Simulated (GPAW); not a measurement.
The system is W.

```
W
1.0
    -1.58234    1.58234    1.58234
     1.58234   -1.58234    1.58234
     1.58234    1.58234   -1.58234
W
1
Direct
  0.00000 0.00000 0.00000
```

| Quantity | Value |
| --- | --- |
| Program | GPAW 26.7.0 |
| Task | relaxation of cell and atoms |
| Functional | LDA |
| Potentials or basis | the program's PAW data sets (release 1.2.1) made for this functional |
| Cutoff | 600 eV |
| Basis | pw |
| k mesh | 12 × 12 × 12 |
| Occupations | fermi-dirac, width 0.05 eV |
| Spin | no spin polarisation |

At the start: pressure -9.9 GPa; volume 15.85 Å³/atom.

Task: How do energy, volume and symmetry change on relaxing?

Result: Over 3 steps the energy falls by 15.7 meV/atom and the volume is 15.35 Å³/atom (-3.1 %); space group Im-3m (No. 229, to 0.05 Å).

Step by step:
| step | energy change (eV) | largest force (eV/Å) | pressure (GPa) | volume (Å³) |
| --- | --- | --- | --- | --- |
| 1 | 0.0000 | 0.0000 | -9.86 | 15.85 |
| 2 | -0.0141 | 0.0000 | 3.26 | 15.20 |
| 3 | -0.0157 | 0.0000 | -0.10 | 15.35 |

Final structure:
```
W
1.0
    -1.56570    1.56570    1.56570
     1.56570   -1.56570    1.56570
     1.56570    1.56570   -1.56570
W
1
Direct
  0.00000 0.00000 0.00000
```

Caveat: the real-space grid changes only in steps as the cell moves.

Time and hardware: the LDA cell relaxation behind this took 20 s of wall time on one thread of Arm Neoverse V2. The host was shared with other jobs.
